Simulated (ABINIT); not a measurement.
# MnSe (Fm-3m) in ABINIT: notebook

Runs on MnSe. Level: PBEsol. Tasks: relaxation of cell and atoms, single point.

Program: ABINIT 10.8.3 (patched build). These are calculated values, not measurements. Logs are shortened: lines on timing, memory, paths and dates and some standing lists are left out, and cuts for length are marked. The log counts tension as positive stress, the text compression.

### 1 The structure

Symmetry: Fm-3m, No. 225, cubic system. Conventional cell: a = 5.469 Å, b = 5.469 Å, c = 5.469 Å, α = 90.00°, β = 90.00°, γ = 90.00°. Se (site symmetry m-3m) has 6 Mn at 2.73 Å as nearest neighbours. Around Mn (site symmetry m-3m) lie 6 Se at 2.73 Å.

The cell is a database's computed one.

### 2 Relaxation of cell and atoms, PBEsol, collinear spin, ferromagnetic start

Input file run.abi:

```
# Pseudopotentials
pp_dirpath "./"
pseudos "Se.upf, Mn.upf"

# Structure
acell 3.8668723338 3.8668723338 3.8668723338 Angstrom
rprim
     0.0000000000     0.7071067812     0.7071067812
     0.7071067812     0.0000000000     0.7071067812
     0.7071067812     0.7071067812     0.0000000000
ntypat 2
znucl 34 25
natom 2
typat 1 2
chkprim 0
chksymtnons 0
tolsym 1.0e-6
xred
            1/2            1/2            1/2
            0.0            0.0            0.0

# Plane-wave basis
ecut 65.0
ecutsm 0.5

# k points
kptopt 1
ngkpt 6 6 6
nshiftk 1
shiftk 0.0 0.0 0.0

# Exchange and correlation
ixc -116133

# Bands and occupations
nband 25
occopt 3
tsmear 0.00183747

# Spin
nsppol 2
spinat
     0.0000000000     0.0000000000     0.0000000000
     0.0000000000     0.0000000000     4.0000000000

# SCF cycle
nstep 80
tolvrs 1.0e-12

# Output
iomode 3
prteig 0
prtebands 0
prtwf 0
prtden 0

# Relaxation
ionmov 2
optcell 2
ntime 50
tolmxf 2.0e-5
dilatmx 1.08
```

Potentials or basis: PseudoDojo NC SR PBEsol v0.4 stringent.

On the command line:

```bash
$ mpirun --bind-to none -np 4 abinit run.abi > log 2>&1
```

run.abo:

```text
.Version 10.8.3 of ABINIT
 Symmetries : space group Fm -3 m (#225); Bravais cF (face-center cubic)
================================================================================
 Values of the parameters that define the memory need of the present run
     intxc =       0    ionmov =       2      iscf =       7    lmnmax =       6
     lnmax =       6     mgfft =      60  mpssoang =       3    mqgrid =    3001
     natom =       2  nloc_mem =       1    nspden =       2   nspinor =       1
    nsppol =       2      nsym =      48    n1xccc =    2501    ntypat =       2
    occopt =       3   xclevel =       2
       mpw =        8724          nfft =      216000          nkpt =          16
================================================================================
================================================================================

--------------------------------------------------------------------------------
------------- Echo of variables that govern the present computation ------------
--------------------------------------------------------------------------------
 -outvars: echo values of preprocessed input variables --------
            acell      7.3073296747E+00  7.3073296747E+00  7.3073296747E+00 Bohr
              amu      7.89600000E+01  5.49380500E+01
          chkprim           0
      chksymtnons           0
          dilatmx      1.08000000E+00
             ecut      6.50000000E+01 Hartree
           ecutsm      5.00000000E-01 Hartree
           ionmov           2
              ixc     -116133
         kptrlatt        6    0    0      0    6    0      0    0    6
          kptrlen      4.38439780E+01
            natom           2
            nband          25
            ngfft          60      60      60
             nkpt          16
           nspden           2
           nsppol           2
            nstep          80
             nsym          48
            ntime          50
           ntypat           2
           occopt           3
          optcell           2
           prtden           0
        prtebands           0
           prteig           0
            prtwf           0
            rprim      0.0000000000E+00  7.0710678120E-01  7.0710678120E-01
                       7.0710678120E-01  0.0000000000E+00  7.0710678120E-01
                       7.0710678120E-01  7.0710678120E-01  0.0000000000E+00
          spgroup         225
           spinat      0.0000000000E+00  0.0000000000E+00  0.0000000000E+00
                       0.0000000000E+00  0.0000000000E+00  4.0000000000E+00
           tolmxf      2.00000000E-05
           tolsym      1.00000000E-06
           tolvrs      1.00000000E-12
           tsmear      1.83747000E-03 Hartree
            typat      1  2
           xangst      2.7342916493E+00  2.7342916493E+00  2.7342916493E+00
                       0.0000000000E+00  0.0000000000E+00  0.0000000000E+00
            xcart      5.1670623655E+00  5.1670623655E+00  5.1670623655E+00
                       0.0000000000E+00  0.0000000000E+00  0.0000000000E+00
             xred      5.0000000000E-01  5.0000000000E-01  5.0000000000E-01
                       0.0000000000E+00  0.0000000000E+00  0.0000000000E+00
            znucl       34.00000   25.00000

================================================================================

 chkinp: Checking input parameters for consistency.

================================================================================
== DATASET  1 ==================================================================

--- !DatasetInfo
iteration_state: {dtset: 1, }
dimensions: {natom: 2, nkpt: 16, mband: 25, nsppol: 2, nspinor: 1, nspden: 2, mpw: 8724, }
cutoff_energies: {ecut:  65.0, pawecutdg:  -1.0, }
electrons: {nelect:   3.90000000E+01, charge:   0.00000000E+00, occopt:   3.00000000E+00, tsmear:   1.83747000E-03, }
meta: {optdriver: 0, ionmov: 2, optcell: 2, iscf: 7, paral_kgb: 0, }
...

 Real(R)+Recip(G) space primitive vectors, cartesian coordinates (Bohr,Bohr^-1):
 R(1)=  0.0000000  5.1670624  5.1670624  G(1)= -0.0967668  0.0967668  0.0967668
 R(2)=  5.1670624  0.0000000  5.1670624  G(2)=  0.0967668 -0.0967668  0.0967668
 R(3)=  5.1670624  5.1670624  0.0000000  G(3)=  0.0967668  0.0967668 -0.0967668
 Unit cell volume ucvol=  2.7590598E+02 bohr^3
 Angles (23,13,12)=  6.00000000E+01  6.00000000E+01  6.00000000E+01 degrees

 getcut: wavevector=  0.0000  0.0000  0.0000  ngfft=  60  60  60
         ecut(hartree)=     75.816   => boxcut(ratio)=   2.09482

--- Pseudopotential description ------------------------------------------------
- pspini: atom type   1  psp file is ./Se.upf
  34.00000  24.00000  180301                  znucl, zion, pspdat
12 -116133 2 -1 1198                          pspcod,pspxc,lmax,lloc,mmax
     nproj     2     2     2

- pspini: atom type   2  psp file is ./Mn.upf
  25.00000  15.00000  180301                  znucl, zion, pspdat
12 -116133 2 -1 1448                          pspcod,pspxc,lmax,lloc,mmax
     nproj     2     2     2

   1.52422967E+03                                ecore*ucvol(ha*bohr**3)
--------------------------------------------------------------------------------

================================================================================

=== [ionmov= 2] Broyden-Fletcher-Goldfarb-Shanno method (forces)
================================================================================

--- Iteration: ( 1/50) Internal Cycle: (1/1)
--------------------------------------------------------------------------------

---SELF-CONSISTENT-FIELD CONVERGENCE--------------------------------------------

--- !BeginCycle
iteration_state: {dtset: 1, itime: 1, icycle: 1, }
solver: {iscf: 7, nstep: 80, nline: 4, wfoptalg: 0, }
tolerances: {tolvrs: 1.00E-12, }
...
[... 623 lines left out ...]
  0.00000000000000E+00  4.96473557213869E+00  4.96473557213869E+00
  4.96473557213868E+00  0.00000000000000E+00  4.96473557213868E+00
  4.96473557213869E+00  4.96473557213869E+00  0.00000000000000E+00
 Unitary Cell Volume (ucvol) [Bohr^3]=  2.44747555508709E+02
 Angles (23,13,12)= [degrees]
  6.00000000000000E+01  6.00000000000000E+01  6.00000000000000E+01
 Lengths [Bohr]
  7.02119637971468E+00  7.02119637971468E+00  7.02119637971468E+00
 Stress tensor in cartesian coordinates (strten) [Ha/bohr^3]
  3.65754051351308E-09  0.00000000000000E+00  0.00000000000000E+00
  0.00000000000000E+00  3.65754049963529E-09  0.00000000000000E+00
  0.00000000000000E+00  0.00000000000000E+00  3.65754050310474E-09
 Total energy (etotal) [Ha]= -4.47601436255015E+02

 Difference of energy with previous step (new-old):
           Absolute (Ha)=-4.05981E-09
           Relative     =-9.07015E-12

 At Broyd/MD step   6, gradients are converged :
  max grad (force/stress) = 3.6575E-07 < tolmxf= 2.0000E-05 ha/bohr (free atoms)

================================================================================

 ----iterations are completed or convergence reached----

 Mean square residual over all n,k,spin=   20.441E-10; max=  16.352E-07
 reduced coordinates (array xred) for    2 atoms
       0.500000000000      0.500000000000      0.500000000000
       0.000000000000      0.000000000000      0.000000000000
 rms dE/dt=  0.0000E+00; max dE/dt=  0.0000E+00; dE/dt below (all hartree)
    1       0.000000000000      0.000000000000      0.000000000000
    2       0.000000000000      0.000000000000      0.000000000000

 cartesian coordinates (angstrom) at end:
    1      2.62722492115292     2.62722492115292     2.62722492115292
    2      0.00000000000000     0.00000000000000     0.00000000000000

 cartesian forces (hartree/bohr) at end:
    1     -0.00000000000000    -0.00000000000000    -0.00000000000000
    2     -0.00000000000000    -0.00000000000000    -0.00000000000000
 frms,max,avg= 0.0000000E+00 0.0000000E+00   0.000E+00  0.000E+00  0.000E+00 h/b

 cartesian forces (eV/Angstrom) at end:
    1     -0.00000000000000    -0.00000000000000    -0.00000000000000
    2     -0.00000000000000    -0.00000000000000    -0.00000000000000
 frms,max,avg= 0.0000000E+00 0.0000000E+00   0.000E+00  0.000E+00  0.000E+00 e/A
 length scales=  7.021196379715  7.021196379715  7.021196379715 bohr
              =  3.715457114899  3.715457114899  3.715457114899 angstroms
 Fermi (or HOMO) energy (hartree) =   0.33728   Average Vxc (hartree)=  -0.42725
 Magnetization (Bohr magneton)=  4.44219874E+00
 Total spin up =  2.17210994E+01   Total spin down =  1.72789006E+01
 Eigenvalues (hartree) for nkpt=  16  k points, SPIN UP:
 kpt#   1, nband= 25, wtk=  0.00463, kpt=  0.0000  0.0000  0.0000 (reduced coord)
  -7.31350   -5.09655   -5.09655   -5.09655   -2.65795   -1.51423   -1.51423   -1.51423
  -1.43644   -1.43644   -1.43610   -1.43610   -1.43610   -0.22210    0.21393    0.21393
   0.21393    0.21751    0.21751    0.28167    0.28167    0.28167    0.40240    0.65344
   0.65344
      occupation numbers for kpt#   1
   1.00000    1.00000    1.00000    1.00000    1.00000    1.00000    1.00000    1.00000
   1.00000    1.00000    1.00000    1.00000    1.00000    1.00000    1.00000    1.00000
   1.00000    1.00000    1.00000    1.00000    1.00000    1.00000    0.00000    0.00000
   0.00000
 prteigrs : prtvol=0 or 1, do not print more k-points.

 Eigenvalues (hartree) for nkpt=  16  k points, SPIN DOWN:
 kpt#   1, nband= 25, wtk=  0.00463, kpt=  0.0000  0.0000  0.0000 (reduced coord)
  -7.31281   -5.09597   -5.09597   -5.09597   -2.50103   -1.43565   -1.43565   -1.43542
  -1.43542   -1.43542   -1.36023   -1.36023   -1.36023   -0.21298    0.28906    0.28906
   0.28906    0.33804    0.33804    0.33804    0.34234    0.34234    0.43507    0.69282
   0.69282
      occupation numbers for kpt#   1
   1.00000    1.00000    1.00000    1.00000    1.00000    1.00000    1.00000    1.00000
   1.00000    1.00000    1.00000    1.00000    1.00000    1.00000    1.00000    1.00000
   1.00000    0.39799    0.39799    0.39799    0.05996    0.05996    0.00000    0.00000
   0.00000
 prteigrs : prtvol=0 or 1, do not print more k-points.

--- !EnergyTerms
iteration_state     : {dtset: 1, itime: 6, icycle: 1, }
comment             : Components of total free energy in Hartree
kinetic             :  1.97562463447261E+02
hartree             :  1.60651633448548E+02
xc                  : -4.72096350743746E+01
Ewald energy        : -2.24437038674715E+02
psp_core            :  6.22776260876189E+00
local_psp           : -4.49372641756431E+02
non_local_psp       : -9.10238009324011E+01
internal            : -4.47601256933350E+02
'-kT*entropy'       : -1.79321664541956E-04
total_energy        : -4.47601436255015E+02
total_energy_eV     : -1.21798555661911E+04
band_energy         : -7.14045809838620E+01
...

 Cartesian components of stress tensor (hartree/bohr^3)
  sigma(1 1)=  3.65754051E-09  sigma(3 2)=  0.00000000E+00
  sigma(2 2)=  3.65754050E-09  sigma(3 1)=  0.00000000E+00
  sigma(3 3)=  3.65754050E-09  sigma(2 1)=  0.00000000E+00

-Cartesian components of stress tensor (GPa)         [Pressure= -1.0761E-04 GPa]
- sigma(1 1)=  1.07608557E-04  sigma(3 2)=  0.00000000E+00
- sigma(2 2)=  1.07608557E-04  sigma(3 1)=  0.00000000E+00
- sigma(3 3)=  1.07608557E-04  sigma(2 1)=  0.00000000E+00

== END DATASET(S) ==============================================================
================================================================================

 -outvars: echo values of variables after computation  --------
            acell      7.0211963797E+00  7.0211963797E+00  7.0211963797E+00 Bohr
           etotal     -4.4760143626E+02
            fcart     -0.0000000000E+00 -0.0000000000E+00 -0.0000000000E+00
                      -0.0000000000E+00 -0.0000000000E+00 -0.0000000000E+00
            rprim      0.0000000000E+00  7.0710678119E-01  7.0710678119E-01
                       7.0710678119E-01  0.0000000000E+00  7.0710678119E-01
                       7.0710678119E-01  7.0710678119E-01  0.0000000000E+00
           strten      3.6575405135E-09  3.6575404996E-09  3.6575405031E-09
                       0.0000000000E+00  0.0000000000E+00  0.0000000000E+00
           xangst      2.6272249212E+00  2.6272249212E+00  2.6272249212E+00
                       0.0000000000E+00  0.0000000000E+00  0.0000000000E+00
             xred      5.0000000000E-01  5.0000000000E-01  5.0000000000E-01
                       0.0000000000E+00  0.0000000000E+00  0.0000000000E+00
 Calculation completed.
```

Run time: 6.6 min. Hardware: 4 MPI ranks of Intel Xeon 6975P-C (Granite Rapids), shared host; peak memory 0.8 GiB.

What came out:

| Property | Result |
| --- | --- |
| Free energy | -12179.8556 eV |
| Relaxed volume | 18.13 Å³/atom |
| Relaxed cell | a = 3.715 Å, b = 3.715 Å, c = 3.715 Å, α = 60.00°, β = 60.00°, γ = 60.00° |
| Space group after relaxing (to 0.05 Å) | Fm-3m (No. 225) |
| Energy gained by relaxing | 58.9 meV/atom |
| Ionic steps | 6 |
| Pressure after relaxing | 0.0 GPa |
| Band gap on the k mesh | none (metal or under the smearing width) |
| Net moment | 4.44 μB per cell |
| Site moments | Se +0.07; Mn +3.83 μB |

Step by step:
| step | energy change (eV) | largest force (eV/Å) | pressure (GPa) | volume (Å³) |
| --- | --- | --- | --- | --- |
| 1 | 0.0000 | 0.0000 | -6.76 | 40.89 |
| 2 | -0.0334 | 0.0000 | -6.00 | 40.05 |
| 3 | -0.0992 | 0.0000 | 3.91 | 34.74 |
| 4 | -0.1170 | 0.0000 | -0.79 | 36.59 |
| 5 | -0.1178 | 0.0000 | 0.01 | 36.26 |
| 6 | -0.1178 | 0.0000 | 0.00 | 36.27 |

Final structure:
```
CELL_PARAMETERS angstrom
0.00000 2.62722 2.62722
2.62722 0.00000 2.62722
2.62722 2.62722 0.00000
ATOMIC_POSITIONS crystal
Se 0.50000 0.50000 0.50000
Mn 0.00000 0.00000 0.00000
```

Caveat: a cell with one magnetic atom can't hold antiferromagnetic order, which such compounds often take; semilocal functionals often make such compounds metallic where correlation or magnetic order opens a gap, which also shifts bond lengths. With open d or f shells a metallic result of PBEsol can be an artefact of self-interaction; +U or a hybrid may open a gap.

### 3 Single point, PBEsol, collinear spin, ferromagnetic start (cell relaxed)

Input file run.abi:

```
# Pseudopotentials
pp_dirpath "./"
pseudos "Se.upf, Mn.upf"

# Structure
acell 3*1.0
rprim
     0.0000000000     4.9647355666     4.9647355666
     4.9647355666     0.0000000000     4.9647355666
     4.9647355666     4.9647355666     0.0000000000
ntypat 2
znucl 34 25
natom 2
typat 1 2
xred
     0.5000000000     0.5000000000     0.5000000000
     0.0000000000     0.0000000000     0.0000000000
chkprim 0
chksymtnons 0
tolsym 1.0e-6

# Plane-wave basis
ecut 65.0

# k points
kptopt 1
ngkpt 6 6 6
nshiftk 1
shiftk 0.0 0.0 0.0

# Exchange and correlation
ixc -116133

# Bands and occupations
nband 25
occopt 3
tsmear 0.05 eV

# Spin
nsppol 2
spinat
     0.0000000000     0.0000000000     0.0000000000
     0.0000000000     0.0000000000     4.0000000000

# SCF cycle
nstep 100
tolvrs 1.0e-10

# Output
iomode 3
prtwf 0
prtden 0
prteig 0
prtebands 0
enunit 2
prtvol 2
```

Potentials or basis: PseudoDojo NC SR PBEsol v0.4 stringent.

On the command line:

```bash
$ mpirun --bind-to none -np 4 abinit run.abi > log 2>&1
```

It took 51 s on 4 MPI ranks of Intel Xeon 6975P-C (Granite Rapids), shared host; peak memory 0.64 GiB.

The run converged. Its results:

* Free energy: -12179.8556 eV
* Pressure: -0.1 GPa
* Band gap on the k mesh: none (metal or under the smearing width)
* Net moment: 4.44 μB per cell
* Site moments: Se +0.07; Mn +3.83 μB
* Valence electrons inside the program's atomic spheres: Se 21.27; Mn 12.82

Levels at points of the mesh, in eV from the Fermi level:
Spin up:
| k point | band 19 | band 20 | band 21 | band 22 | band 23 | band 24 | band 25 |
| --- | --- | --- | --- | --- | --- | --- | --- |
| (0.00, 0.00, 0.00) | -3.26 | -1.51 | -1.51 | -1.51 | 1.77 | 8.60 | 8.60 |
| (0.50, 0.00, 0.00) | -2.82 | -2.45 | 0.86 | 0.86 | 2.55 | 5.11 | 5.11 |
| (0.50, 0.50, 0.00) | -3.00 | -2.66 | -2.66 | -2.18 | 0.51 | 5.17 | 11.28 |
Spin down:
```tsv
k point	band 15	band 16	band 17	band 18	band 19	band 20
(0.00, 0.00, 0.00)	-1.31	-1.31	-1.31	0.02	0.02	0.02
(0.50, 0.00, 0.00)	-6.81	-3.38	-3.38	0.98	0.98	1.19
(0.50, 0.50, 0.00)	-5.93	-3.20	-3.20	-1.15	0.57	1.25
```

Caveat: a cell with one magnetic atom can't hold antiferromagnetic order, which such compounds often take; semilocal functionals often make such compounds metallic where correlation or magnetic order opens a gap, which also shifts bond lengths.
